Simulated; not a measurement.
HfFe2 under changes of volume

One of the cells (14.407 Å³/atom); the others are scaled copies at fixed shape and fractional positions:

```
Hf Fe
1.0
     0.00000    3.50941    3.50941
     3.50941    0.00000    3.50941
     3.50941    3.50941    0.00000
Hf Fe
2 4
Direct
  0.75000 0.75000 0.75000
  0.50000 0.50000 0.50000
  0.12500 0.12500 0.62500
  0.12500 0.62500 0.12500
  0.62500 0.12500 0.12500
  0.12500 0.12500 0.12500
```

The cell comes from a database or a generator and needn't be the stable form of this composition.

| Item | Value |
| --- | --- |
| Program | unnamed code |
| Functional | PBE |
| Potentials or basis | built-in PAW |
| Cutoff | 420 eV (not typed: the program's choice for these potentials) |
| k mesh | 7 × 7 × 7 |
| Occupations | fermi-dirac, width 0.05 eV |
| Spin | collinear spin, ferromagnetic start |
| Starting moments | [0.0, 0.0, 3.0, 3.0, 3.0, 3.0] μB |

```csv
volume (Å³/atom),energy over the lowest point (meV/atom),pressure (GPa),moment (μB per cell)
13.543,18.90,9.1,6.07
13.831,5.98,5.1,6.23
14.119,0.00,1.4,6.36
14.407,0.49,-2.0,6.46
14.695,?,?,?
14.984,18.50,-7.6,6.67
15.272,34.43,-9.8,6.82
```

**Question.** What does the run at 14.695 Å³/atom give?

**Answer.** Energy over the lowest point 6.88 meV/atom; pressure -5.0 GPa; moment 6.56 μB per cell.

Worked out: A Birch-Murnaghan fit of order 3 (a polynomial in V^(-2/3)) to the other rows has its minimum at 14.24 Å³/atom with B0 = V·E''(V) = 169 GPa and B' = 4.5. It gives 6.89 meV/atom at 14.695 Å³/atom, against the run's 6.88, and -dE/dV = -5.0 GPa, against -5.0. A parabola through the other rows of the moment, of slope 0.397 μB per Å³/atom there, gives 6.58 μB, against the run's 6.56.

Energies are extrapolated to zero smearing.

Run times: 7 timed runs behind this (PBE single point; inputs of 6 atoms) took 14 to 19 s of wall time each (median 18 s), on 2 threads of Arm Neoverse V1. Launch command: `dft run input.yaml --threads 2 --pin off --max-ram 5120MiB --backend cpu --events-out ev --progress --plain --runs-dir out`. The hosts were shared with other jobs. The program was a development build.
